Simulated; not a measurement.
**ScTe: how the energy converges with the cutoff**

ScTe, P6_3/mmc, a = 4.122 Å, c = 6.735 Å. The structure is a COD entry; whether it is the stable form wasn't checked. The program: PBEsol, PAW, cutoff varied, Γ-centred 12×12×6 mesh on 4 atoms, Gaussian smearing 0.10 eV; no spin polarisation. Single points at one geometry, the cutoff alone changed; ΔE is the energy at zero smearing over the run at 500 eV. The runs up to 350 eV lie under the cutoff recommended for these PAW datasets.

| cutoff (eV) | ΔE (meV/atom) |
| --- | --- |
| 250 | ? |
| 300 | 42.89 |
| 350 | 2.12 |
| 420 | 0.57 |

Q: Assume ΔE falls exponentially with the cutoff, fit y = ln ΔE against x, the cutoff in eV, to the other rows, and predict the missing value.

A: y = 3.759, 0.751, -0.562. Means x = 356.7, y = 1.3160; Σ(Δx)² = 7267, ΣΔxΔy = -253.6; the slope is their ratio. y = 13.76 − 0.03490 x, a factor of ten per 66 eV. At 250 eV this gives ΔE = 153.70 meV/atom. The run gave 569.21, a ratio of 0.27. Between neighbouring rows the decay runs from a factor of ten per 38 eV to one per 123 eV, so one exponential is only a rough guide. The fast fall gives way to a slow tail, so a fit to low cutoffs promises convergence too early.

Time and hardware: 5 of the runs behind this (PBEsol single point; inputs of 4 atoms) needed 2.5 to 7.5 s of wall time each (median 4.4 s), on 2 threads (processor not recorded). The program was a development build.
